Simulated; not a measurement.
# B5W2 (R-3m): relaxation of the atoms with PBE

Aim: the relaxation of the atoms of B5W2 with PBE.

Everything below comes from runs of the program. Logs are shortened: lines on timing, memory, paths and dates and some standing lists are left out, and cuts for length are marked.

## Step 1: The cell of the first run

The structure is trigonal, space group R-3m (No. 166). Conventional cell: a = 3.011 Å, b = 3.011 Å, c = 21.139 Å, α = 90.00°, β = 90.00°, γ = 120.00°. W (site symmetry 3m) has 13 B at 2.32 to 2.60 Å as nearest neighbours. Around B (site symmetry -3m) lie 6 B at 1.79 Å. B (site symmetry 3m) has 3 B at 1.74 Å as nearest neighbours. B (site symmetry 3m) is surrounded by 6 B at 1.79 to 1.92 Å.

## Step 2: Relaxation of the atoms, PBE (strained by +1 %)

input.yaml reads:

```yaml
crystal:
  lattice:
    - [1.5055, 0.8692008303, 7.0464333334]
    - [-1.5055, 0.8692008303, 7.0464333334]
    - [0.0, -1.7384016605, 7.0464333334]
  atoms:
    - { symbol: W, position: [0.925, 0.925, 0.925] }
    - { symbol: W, position: [0.075, 0.075, 0.075] }
    - { symbol: B, position: [0.5, 0.5, 0.5] }
    - { symbol: B, position: [0.667, 0.667, 0.667] }
    - { symbol: B, position: [0.333, 0.333, 0.333] }
    - { symbol: B, position: [0.814, 0.814, 0.814] }
    - { symbol: B, position: [0.186, 0.186, 0.186] }
hamiltonian:
  xc: pbe
  pseudopotentials: { kind: paw }
kpoints:
  mp_grid: { grid: [7, 7, 7] }
scf:
  occupations: { method: fermi_dirac, width: 0.05 }
output:
  forces: true
  stress: true
  eigenvalues: true
relax:
  f_tol: 0.01
  max_steps: 40
```

Potentials or basis: built-in PAW.

Command:

```sh
dft run input.yaml --threads 4 --pin off --max-ram 11264MiB --backend cpu --events-out ev --progress --plain --runs-dir out
```

The program printed:

```text
Warning: output.stress: scf.convergence.dr2_threshold = 1e-7 eV (the SCF's general default) is looser than the 7e-10 eV advised for a printed stress (1e-10 eV for each atom of the cell: 7). What an SCF threshold leaves in a stress goes as its square root, and in the free energy as the threshold itself, and one threshold admits the most on a small cell: of the crystals measured, under no hybrid functional and no lock of the moments, on runs that ended without the residual-converged pass, on stresses that held no estimate of that error, the worst erred by over 100 MPa in a component at 1e-7 eV an atom and by under 5 at 1e-10. Every solve of this run answers to scf.convergence.dr2_threshold, and the tensor of one is reported: a single SCF on the reported geometry and on this run's grids (its basis.xc_grid and basis.ecutrho_ratio typed), with scf.convergence.dr2_threshold at 7e-10 eV or tighter, prints it and tightens no other solve. Else set scf.convergence.dr2_threshold to 7e-10 eV or tighter. The threshold is an SCF's pass mark: one that does not reach it within its budget of iterations ends unconverged, or closes short of it on a stop that the run arms, and scf.convergence.dr2_threshold's page says what that costs each kind of run
Warning: RAYON_NUM_THREADS=4 ignored (pool sized by the plan → 4); use --threads N
basis.fft_grid_basis auto: the FFT boxes are laid along the combinations [[1, 0, -1], [0, 1, -1], [0, 0, 1]] of the cell's own vectors, 3.011, 3.011 and 7.258 Å long. The dense box has 24×24×50 points. Along the cell's own vectors, as sized, it would have 50×50×50, 4.34 times as many. Of the 12 symmetry operations that the crystal satisfies within crystal.symmetry.tolerance (time reversal apart; of a slab, those that keep its plane) the dense box along the cell's own vectors carries 12, and the one as laid loses 8 of those. basis.fft_grid_basis: typed keeps the cell's own vectors: state it where this run's energies or levels are differenced outside the engine with another run's, or held beside a run that keeps those vectors.
Engine: dft, aarch64-unknown-linux-gnu
Pseudopotentials: kind: paw
Pseudopotential: W, paw, valence charge 14, recommended cutoff 420 eV (normal), W.paw
Pseudopotential: B, paw, valence charge 3, recommended cutoff 420 eV (normal), B.paw
Functional definition: PBE
  parameter kappa = 0.804
  parameter beta = 0.06672455060314922
  exchange = pbe_x(kappa = kappa, mu = beta*pi^2/3)
  correlation = pbe_c(beta = beta)
Crystal: 7 atoms, lattice volume = 55.325 Å³
Basis set: ecut = 420 eV, 1049 PW (Γ), FFT grids on a1−a3, a2−a3, a3, exchange–correlation on 48×48×100 points (8 copies of the dense FFT grid, shifted against one another)
Bands: 29, of which v1, the nominal top of the filled ones, is band 22 counted from 1 (21 counted from 0)
Symmetry: 12 space group operations
Space group: R-3m (ITA 166), of the structure as read, at distance tolerance 3.8e-5 Å
k-points: 44 of 343
Non-local potential: W, projectors of the file, l = 0: 3, l = 1: 2, l = 2: 2, l = 3: 1
Non-local potential: B, projectors of the file, l = 0: 2, l = 1: 2, l = 2: 1
PAW form: soft (Blöchl's): semilocal exchange-correlation on the pseudo side does not see the compensation charge
PAW one-centre angular grid: W, 590 points (default); XC on 64 Gauss nodes
PAW one-centre angular grid: B, 110 points (default); XC on 64 Gauss nodes
Initial density: superposition of atomic densities (neutral atoms: chi_scale 0, normalization atom), corrected by the library's trained network
Initial wavefunctions: pseudopotential atomic-orbital guess
Functional: x = pbe(κ = 0.804, μ = 0.2195149727645171), c = pbe(β = 0.06672455060314922)
SCF iter   1: F=—  HF=-21547.203320 eV  |F-HF|=—  |Δ(HF+E_count)|=         —  Δρ=6.82e-3  dr2=3.84e-2  ethr=1.77e-3  ⟨swp⟩=5.9  Hψ=5799  notcnv=0  defer=2
[... 63 lines left out ...]
Harris-Foulkes:  -21547.235334 eV  (|F-HF|=1.82e-11)
Internal energy: -21547.220154 eV  (E = F + TS)
E sigma→0 (E₀):  -21547.227744 eV
Entropy (-TS):   -0.015181 eV (-2.169 meV/atom)
Fermi energy:    21.410292 eV
--- Per-component energies (eV) ---
  E_band       = -46.342568
  E_kinetic    = 1178.374008
  E_local      = -1357.318033  (includes V_loc(G=0)·N_el)
  E_nonlocal   = 57.187671
  E_hartree    = 512.030638
  E_xc         = -705.421313
  E_vxc        = -682.832971  (∫ρ·V_xc dr)
  E_paw        = -17519.759925  (= ΣΔE_a)
  E_vpaw       = -265.814390  (= ΣTr[D̂ρ^β])
  E_aug_tail   = -0.000136  (compensation charges beyond the density's cutoff)
  E_ewald      = -3712.313063
  E_smearing   = -0.015181  (= −TS)
  E_closure    = 0.000000  (closes the sum)
  Σ components = -21547.235334   (vs F -21547.235334, Δ=0.00e0)
--- Forces (eV/Å), atoms counted from 1 ---
  atom   1  W      0.00000000     0.00000000     0.00010375
  atom   2  W     -0.00000000    -0.00000000    -0.00010375
  atom   3  B      0.00000000     0.00000000     0.00000000
  atom   4  B      0.00000000    -0.00000000    -0.00133449
  atom   5  B     -0.00000000     0.00000000     0.00133449
  atom   6  B      0.00000000     0.00000000     0.00147151
  atom   7  B     -0.00000000    -0.00000000    -0.00147151
  max |Σ_I F_I| component: 4.63e-18 eV/Å
--- Stress (GPa, compression-positive) ---
       26.535000       0.000000       0.000000
        0.000000      26.535000      -0.000000
        0.000000      -0.000000      18.143727
  P = ⅓ Tr σ = 23.7379 GPa (237.379 kbar)
--- Band table (eV; the first three rows and the last of 44) ---
  k-point 0: bands = ["-53.5008", "-53.4966", "-18.1716", "-18.0202", "-17.5484", "-17.5484", "-17.5390", "-17.5390", "3.3427", "6.8356", "9.5944", "14.4608", "14.9984", "16.3383", "16.3383", "16.6487", "16.6487", "17.7440", "17.7440", "19.2467", "19.3410", "19.3410", "20.6554", "20.6554", "22.0695", "22.0695", "23.4051", "23.8947", "23.8947"]
  k-point 1: bands = ["-53.4938", "-53.4897", "-18.1490", "-18.0027", "-17.6631", "-17.6514", "-17.5748", "-17.5651", "3.7060", "7.0800", "10.2128", "13.9578", "14.7333", "14.8620", "15.0685", "15.5595", "16.3901", "17.2515", "18.5475", "18.7979", "19.7907", "19.9383", "21.1968", "21.3614", "22.4699", "23.0185", "23.4347", "24.2038", "24.6017"]
  k-point 2: bands = ["-53.4781", "-53.4741", "-18.0977", "-17.9635", "-17.9136", "-17.8972", "-17.6335", "-17.6232", "4.7265", "7.7869", "11.1153", "11.6924", "13.2362", "13.3859", "14.7076", "15.5187", "15.5599", "16.2485", "17.3985", "20.0617", "20.0838", "21.1340", "21.9776", "22.6953", "22.7047", "23.8857", "24.1813", "25.0296", "25.6658"]
  k-point 43: bands = ["-53.4936", "-53.4898", "-18.1275", "-18.0250", "-17.6637", "-17.6507", "-17.5760", "-17.5638", "3.8792", "6.5001", "11.7671", "12.3853", "14.0805", "14.8251", "15.5070", "16.3355", "16.4291", "17.5887", "17.9136", "19.1255", "20.1931", "20.2929", "20.7020", "20.9661", "21.9523", "22.1859", "23.9213", "24.5740", "25.1233"]
--- Relaxed structure (5 steps of the walk, 5 accepted, 0 SCFs on fresh bases) ---
  F+E_penalty+E_count = -21547.23533443 eV   max|allowed force component| = 1.472e-3 eV/Å
  atoms:
    - { symbol: W, position: [0.9237138292544188, 0.9237138292544188, 0.9237138292544186] }
    - { symbol: W, position: [0.07628617074558132, 0.07628617074558132, 0.0762861707455813] }
    - { symbol: B, position: [0.5, 0.5, 0.5] }
    - { symbol: B, position: [0.6689991373720613, 0.6689991373720613, 0.6689991373720613] }
    - { symbol: B, position: [0.33100086262793876, 0.33100086262793876, 0.3310008626279387] }
    - { symbol: B, position: [0.8147437152547498, 0.8147437152547498, 0.8147437152547498] }
    - { symbol: B, position: [0.18525628474525002, 0.18525628474525002, 0.18525628474525002] }
```

It took 8.2 s on 4 threads of Arm Neoverse N1, shared host; peak memory 0.4 GiB.

What came out:

| Item | Value |
| --- | --- |
| Free energy | -21547.2353 eV |
| Energy gained by relaxing | 5.3 meV/atom |
| Ionic steps | 5 |
| Pressure after relaxing | 23.7 GPa |
| Band gap on the k mesh | none (metal or under the smearing width) |

The path:
```
step  energy change (eV)  largest force (eV/Å)
   1              0.0000                0.4779
   2             -0.0284                0.2538
   3             -0.0369                0.0105
   4             -0.0369                0.0105
   5             -0.0369                0.0015
```

Final structure:
```
W B
1.0
     1.50550    0.86920    7.04643
    -1.50550    0.86920    7.04643
     0.00000   -1.73840    7.04643
W B
2 5
Direct
  0.92371 0.92371 0.92371
  0.07629 0.07629 0.07629
  0.50000 0.50000 0.50000
  0.66900 0.66900 0.66900
  0.33100 0.33100 0.33100
  0.81474 0.81474 0.81474
  0.18526 0.18526 0.18526
```

Levels at points of the mesh, in eV from the Fermi level:
| k point | band 18 | band 19 | band 20 | band 21 | band 22 | band 23 | band 24 | band 25 |
| --- | --- | --- | --- | --- | --- | --- | --- | --- |
| (0.00, 0.00, 0.00) | -3.67 | -3.67 | -2.16 | -2.07 | -2.07 | -0.75 | -0.75 | 0.66 |

Caveat: the thresholds are loose for stress.
